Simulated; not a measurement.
Au:

```
Au
1.0
    -1.65727    1.65727    1.65727
     1.65727   -1.65727    1.65727
     1.65727    1.65727   -1.65727
Au
1
Cartesian
  0.0000 0.0000 0.0000
```

This isn't the form of Au at room conditions, which is fcc.

Base run:

| Quantity | Value |
| --- | --- |
| Program | unnamed code |
| Functional | PBEsol |
| Potentials or basis | all-electron LAPW, scalar-relativistic |
| Cutoff | 251 eV |
| Density cutoff | 1003 eV |
| Basis error allowed | 0.001 eV/atom |
| k mesh | 11 × 11 × 11 |
| Occupations | fermi-dirac, width 0.05 eV |
| Spin | no spin polarisation |

Its results: pressure -8.9 GPa.

Question: After a change of settings the same cell gave: pressure -4.2 GPa. Which change was it?
A. functional from PBEsol to r2SCAN
B. functional from PBEsol to LDA; occupations from fermi-dirac, width 0.05 eV to gaussian, width 0.1 eV
C. k mesh from 11 × 11 × 11 to 8 × 8 × 8
D. functional from PBEsol to LDA

Answer: A.

Not every run made on this cell is shown here.

Time and hardware: 5 timed runs behind this took 6.9 to 14 s of wall time each (median 7.3 s), on one thread of various Arm Neoverse and Intel Xeon processors. The hosts were shared, so the times are rough. The program was a development build.
